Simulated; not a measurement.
The cell is the one relaxed in the Materials Project (mp-1560), not relaxed further here; entries there can be hypothetical.

An input for LaTe: DFT, r2SCAN, all-electron LAPW, scalar-relativistic.

Command: `dft run input.yaml --threads 1 --pin off --max-ram 2048MiB --backend cpu --events-out ev --progress --plain --runs-dir out` The run took 24 s on 1 thread of Arm Neoverse V1, on a shared host, peak memory 0.4 GiB.

```yaml
crystal:
  lattice:
    - [0.0, 3.2471306636, 3.2471306636]
    - [3.2471306636, 0.0, 3.2471306636]
    - [3.2471306636, 3.2471306636, 0.0]
  atoms:
    - { symbol: La, position: [0.0, 0.0, 0.0] }
    - { symbol: Te, position: [0.5, 0.5, 0.5] }
kpoints:
  mp_grid: { grid: [9, 9, 9] }
  band_path:
    path:
      - [0.0, 0.0, 0.0]
      - [0.5, 0.0, 0.5]
      - [0.625, 0.25, 0.625]
      - [0.375, 0.375, 0.75]
      - [0.0, 0.0, 0.0]
      - [0.5, 0.5, 0.5]
      - [0.5, 0.25, 0.75]
      - [0.5, 0.0, 0.5]
    npoints: 14
scf:
  occupations: { method: fermi_dirac, width: 0.05 }
hamiltonian:
  xc: r2scan
  pseudopotentials: { kind: all_electron, lapw: { basis_error: 0.001 } }
output:
  forces: true
  stress: true
  eigenvalues: true
  populations: true
  dos: { projected: true, de: 0.2, e_range: [-14, 8] }
```

Set-up and iterations as logged by the program (the results part is left out, to be predicted):

```
La: projections on atomic orbitals take those of the free atom 1s2 2s2 2p6 3s2 3p6 3d10 4s2 4p6 4d10 4f0 5s2 5p6 5d1 6s2, of charge +0.00 (hamiltonian.pseudopotentials.projection_atoms)
Te: projections on atomic orbitals take those of the free atom 1s2 2s2 2p6 3s2 3p6 3d10 4s2 4p6 4d10 5s2 5p4, of charge +0.00 (hamiltonian.pseudopotentials.projection_atoms)
LAPW: plane waves up to 6.476 Å⁻¹, error target 1.0e-3 eV per atom; small_component_spin mean_spin; Te in spheres of 1.640 Å, 24 of its electrons in bands, Dirac shells []; La in spheres of 1.607 Å, 29 of its electrons in bands, Dirac shells []
Engine: dft
Pseudopotentials: kind: all_electron
Pseudopotential: La, LAPW, valence charge 29, Koelling and Harmon's equation, gaussian nucleus
Pseudopotential: Te, LAPW, valence charge 24, Koelling and Harmon's equation, gaussian nucleus
Functional definition: r2SCAN
  parameter k0 = 0.174
  parameter k1 = 0.065
  parameter a1 = 4.9479
  exchange = r2scan_x(k0 = k0, k1 = k1, a1 = a1)
  correlation = r2scan_c
Crystal: 2 atoms, lattice volume = 68.475 Å³
Basis set: ecut = 159.79847284775744 eV, 331 PW (Γ), exchange–correlation at level 3
Bands: 32, of which v1, the nominal top of the filled ones, is band 27 counted from 1 (26 counted from 0)
Symmetry: 48 space group operations
Space group: Fm-3m (ITA 225), of the structure as read, at distance tolerance 4.1e-5 Å
k-points: 35 of 729
Non-local potential: La, projectors of the file, none
Non-local potential: Te, projectors of the file, none
Initial density: superposition of atomic densities (chi_scale 0.1, normalization cell, long waves kept (reshape's long-wave potential 0.00 eV rms))
Initial wavefunctions: plane waves of lowest kinetic energy (no species holds an atomic orbital)
Functional: x = r2scan, c = r2scan; τ floored in thin density (d = 2e-4 eV/Å³)
iter 1 solved again at ethr=3.02e-4 eV; its pass at ethr=1.00e-1 eV (dr2=1.60e-1 eV) is discarded
SCF iter   1: F=—  HF=-416050.049964 eV  |F-HF|=—  |Δ(HF+E_count)|=         —  Δρ=1.01e-2  dr2=1.60e-1  dr2_τ=2.30e-3  ethr=3.02e-4  ⟨swp⟩=2.9  Hψ=7243  notcnv=0
SCF iter   2: F=—  HF=-416050.158338 eV  |F-HF|=—  |Δ(HF+E_count)|=   1.08e-1  Δρ=8.89e-3  dr2=1.35e-1  dr2_τ=2.69e-2  ethr=3.02e-4  ⟨swp⟩=2.0  Hψ=3681  notcnv=0  defer=1
SCF iter   3: F=—  HF=-416050.191674 eV  |F-HF|=—  |Δ(HF+E_count)|=   3.33e-2  Δρ=3.04e-3  dr2=1.56e-2  dr2_τ=1.29e-1  ethr=2.54e-4  ⟨swp⟩=2.0  Hψ=3812  notcnv=0
SCF iter   4: F=—  HF=-416050.193164 eV  |F-HF|=—  |Δ(HF+E_count)|=   1.49e-3  Δρ=2.57e-3  dr2=1.28e-2  dr2_τ=1.21e-3  ethr=2.94e-5  ⟨swp⟩=2.1  Hψ=3659  notcnv=0
iter 5 solved again at ethr=1.08e-6 eV; its pass at ethr=2.41e-5 eV (dr2=5.71e-4 eV) is discarded
SCF iter   5: F=—  HF=-416050.197070 eV  |F-HF|=—  |Δ(HF+E_count)|=         —  Δρ=6.63e-4  dr2=5.70e-4  dr2_τ=1.10e-2  ethr=1.08e-6  ⟨swp⟩=2.0  Hψ=6023  notcnv=0
the basis was enlarged: its passes take 1.5 MiB over the memory plan, 1 of 1 planned eigensolver slots
SCF iter   6: F=—  HF=-416050.196298 eV  |F-HF|=—  |Δ(HF+E_count)|=   7.72e-4  Δρ=3.90e-4  dr2=1.66e-4  dr2_τ=7.48e-5  ethr=1.08e-6  ⟨swp⟩=2.9  Hψ=3682  notcnv=0
SCF iter   7: F=—  HF=-416050.196397 eV  |F-HF|=—  |Δ(HF+E_count)|=   9.90e-5  Δρ=1.83e-4  dr2=2.27e-5  dr2_τ=5.33e-5  ethr=3.12e-7  ⟨swp⟩=3.0  Hψ=3732  notcnv=0
SCF iter   8: F=—  HF=-416050.196407 eV  |F-HF|=—  |Δ(HF+E_count)|=   1.00e-5  Δρ=3.61e-5  dr2=1.48e-6  dr2_τ=2.20e-6  ethr=4.28e-8  ⟨swp⟩=3.1  Hψ=3808  notcnv=0
SCF iter   9: F=—  HF=-416050.196409 eV  |F-HF|=—  |Δ(HF+E_count)|=   2.16e-6  Δρ=1.79e-5  dr2=5.72e-7  dr2_τ=2.25e-9  ethr=2.80e-9  ⟨swp⟩=3.0  Hψ=3794  notcnv=0
SCF iter  10: F=-416050.196409 eV  HF=-416050.196409 eV  |F-HF|=9.90e-9  |Δ(HF+E_count)|=   4.89e-8  Δρ=4.37e-6  dr2=1.98e-8  dr2_τ=9.56e-8  ethr=1.08e-9  ⟨swp⟩=3.0  Hψ=3750  notcnv=0
```

(1) What pressure will this run report?

(2) Is there a band gap?

Answers

(1) 0.02 GPa (positive in compression).

(2) none: with an odd electron count and no spin polarisation the bands can't all be full, a metal in this set-up (spin order or a larger cell could open a gap).
